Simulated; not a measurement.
Free-standing chains of the atoms of ZrN, named by their start (strip: triangular double chain, ladder: square double chain); atoms and period are relaxed, and energies count from relaxed bulk ZrN (Fm-3m, 12.13 Å³/atom, gap on the mesh 0.00 eV).

All numbers below come from DFT PBE, scalar-relativistic, plane waves, PAW.

Cutoff 420 eV, Gaussian smearing of 0.05 eV, energies at zero smearing, symmetry of each start kept, collinear spin where a moment is listed.

| start | atoms | k mesh | excess energy (eV per host atom) | period (Å) | highest filled level or Fermi level under vacuum (eV) | size of the moment (μB per cell) |
| --- | --- | --- | --- | --- | --- | --- |
| linear chain | 2 | 1×1×16 | 3.096 | 3.976 | 3.59 | 1.13 |
| dimerised chain | 2 | 1×1×16 | 3.096 | 3.981 | 3.56 | 1.00 |
| zigzag chain | 2 | 1×1×17 | 2.475 | 3.352 | 4.11 | 0.06 |
| ladder chain | 4 | 1×1×16 | 1.675 | 4.253 | - | 0.24 |
| strip chain* | 2 | 1×1×29 | 2.477 | 3.350 | 4.14 | 0.00 |

Zero in every row: gap on the mesh (eV).

* ends far from its start.

Each run keeps its start's symmetry and one magnetic start, so lower states can exist. Rows stand on unlike meshes and boxes, so starts that end alike can differ by a few hundredths of an eV per atom.

Cost: 5 runs of about 12 core-minutes in all, on Intel Xeon Platinum 8488C (Sapphire Rapids) (shared hosts).